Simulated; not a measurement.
Runs of the program on NiI2. Symmetry: R-3m, No. 166, trigonal system. Conventional cell: a = 3.892 Å, b = 3.892 Å, c = 19.634 Å, α = 90.00°, β = 90.00°, γ = 120.00°. Around I (site symmetry 3m) lie 3 Ni at 2.78 Å. Ni (site symmetry -3m) has 6 I at 2.78 Å as nearest neighbours.

| task | level | potentials or basis | U | cutoff (eV) | basis error allowed | gap on the mesh (eV) | pressure (GPa) | moment (μB) | largest force (eV/Å) |
| --- | --- | --- | --- | --- | --- | --- | --- | --- | --- |
| density of states | PBEsol+U | all-electron LAPW, scalar-relativistic | Ni d U = 2 eV | 224 | 0.002 eV/atom | 0.21 | -2.6 | 1.99 | 0.92 |
| band structure | PBEsol | all-electron LAPW, non-relativistic | - | 223 | 0.002 eV/atom | none | -2.9 | (b) | (a) |
| band structure | PBEsol | all-electron LAPW, inner shells corrected to Dirac's equation | - | 224 | 0.002 eV/atom | none | -3.4 | 1.92 | 1.02 |
| density of states | PBEsol | all-electron LAPW, scalar-relativistic | - | 224 | 0.002 eV/atom | none | -3.4 | 1.92 | 1.02 |
| band structure | PBEsol | all-electron PAW datasets made for the crystal | - | 260 | - | none | -3.4 | 1.92 | 1.02 |

Alike in all rows: spin collinear, ferromagnetic start; cell as given; k mesh 8 × 8 × 8; smearing fermi-dirac 0.05 eV.

Problem. Fill in the values left out.

Solution. (a) 0.99; (b) 1.88.

Caveats: spin-orbit coupling is left out, which moves the levels of the heavy elements (some runs); semilocal functionals often make such compounds metallic where correlation or magnetic order opens a gap, which also shifts bond lengths (some runs); forces of over 1 eV/Å show positions far from the minimum, so gaps and moduli don't describe the material at rest (some runs); the magnetic state may not be the lowest (some runs); U is the effective U less J, on atomic orbitals that reach past the spheres (some runs); relativity is left out, which matters for the heavier elements (some runs).

A k mesh can miss the band edges, and the runs leave out spin-orbit coupling on I.

A gap of «none» marks a metal or a gap under the smearing width.

The runs don't all hold the same shells in valence.

Timing: 5 timed runs behind this (inputs of 3 atoms) took 22 to 41 s of wall time each (median 34 s), on 4 threads of Arm Neoverse V1. Launch command: `dft run input.yaml --threads 4 --pin off --max-ram 12288MiB --backend cpu --events-out ev --progress --plain --runs-dir out`. The hosts were shared with other jobs. The program was a development build.
